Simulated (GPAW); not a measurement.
Set up this calculation in GPAW 26.7.0, as an ASE script.

```yaml
Task: band structure
Functional: LDA
Potentials_or_basis: the program's PAW data sets (release 1.2.1) made for this functional
Cutoff: 600 eV
Basis: pw
k_mesh: 5 × 5 × 5
Occupations: fermi-dirac, width 0.05 eV
Spin: spin-orbit coupling, no magnetisation
Maxiter: 150
Band_path: GXMGRX,MR
Band_points: 80
spin_axis_theta_degrees: 90
spin_axis_phi_degrees: 45
Soc_after_scf: second variation
```

The structure of Nb3Au lies in POSCAR:

```
Nb3Au
1.0
    5.2150000000      0.0000000000      0.0000000000
    0.0000000000      5.2150000000      0.0000000000
    0.0000000000      0.0000000000      5.2150000000
Au Nb
2 6
Direct
    0.5000000000      0.5000000000      0.5000000000
    0.0000000000      0.0000000000      0.0000000000
    0.0000000000      0.5000000000      0.2500000000
    0.0000000000      0.5000000000      0.7500000000
    0.5000000000      0.2500000000      0.0000000000
    0.7500000000      0.0000000000      0.5000000000
    0.5000000000      0.7500000000      0.0000000000
    0.2500000000      0.0000000000      0.5000000000
```

These files were run (other wordings do the same):

run.py

```python
import numpy as np
from ase.dft.bandgap import bandgap
from ase.io import read, write
from ase.units import GPa
from gpaw import GPAW, PW
from gpaw.spinorbit import soc_eigenstates

atoms = read('POSCAR')

calc = GPAW(mode=PW(600),
            xc='LDA',
            kpts={'size': (5, 5, 5), 'gamma': True},
            occupations={'name': 'fermi-dirac', 'width': 0.05},
            nbands=87,
            convergence={'density': 1e-05, 'energy': 1e-05},
            maxiter=150,
            txt='gpaw.txt')
atoms.calc = calc
energy = atoms.get_potential_energy()
forces = atoms.get_forces()
stress = atoms.get_stress()
calc.write('gs.gpw')
write('result.traj', atoms)
print(f'Energy: {energy:.6f} eV')
print('Forces (eV/A):')
print(forces.round(4))
print('Stress (GPa):', (stress / GPa).round(3))
print('Fermi level:', round(calc.get_fermi_level(), 4), 'eV')
print(f'Gap: {bandgap(calc)[0]:.4f} eV, direct: {bandgap(calc, direct=True)[0]:.4f} eV')

path = atoms.cell.bandpath('GXMGRX,MR', npoints=80, eps=1e-4)
bs_calc = calc.fixed_density(kpts=path, symmetry='off', nbands=122,
                             convergence={'bands': 'CBM+6.0', 'eigenstates': 1e-6}, txt='bands.txt')
bs = bs_calc.band_structure()
bs.write('bs.json')
print(f'Gap on the path: {bandgap(bs_calc)[0]:.4f} eV')

soc = soc_eigenstates(bs_calc, theta=90, phi=45)
np.savetxt('soc_bands.dat', soc.eigenvalues(), fmt='%.4f')
mesh = soc_eigenstates('gs.gpw', theta=90, phi=45)
np.savetxt('soc_mesh.dat', mesh.eigenvalues(), fmt='%.4f')
print('Fermi level with spin-orbit coupling:', round(mesh.fermi_level, 4), 'eV')
```

Potentials or basis: the program's PAW data sets (release 1.2.1) made for this functional, pw.

Command:

```bash
$ OMP_NUM_THREADS=1 python run.py
```

Results of the run:

| Quantity | Value |
| --- | --- |
| Pressure | -8.4 GPa |
| Band gap along the path | none (metal or under the smearing width) |

Caveat: with these Cu and Au data sets, volumes or pressures lay over 1.5 % or 2 GPa off other programs in two to four cells of ten; spin-orbit coupling was added after a scalar SCF, so levels and gaps hold it while energy, forces, pressure and moments don't; this program's spin-orbit splittings come out too wide for heavy elements.

It took 10 min on 1 thread of Arm Neoverse V2, with other jobs on the host, peak memory 1.5 GiB.
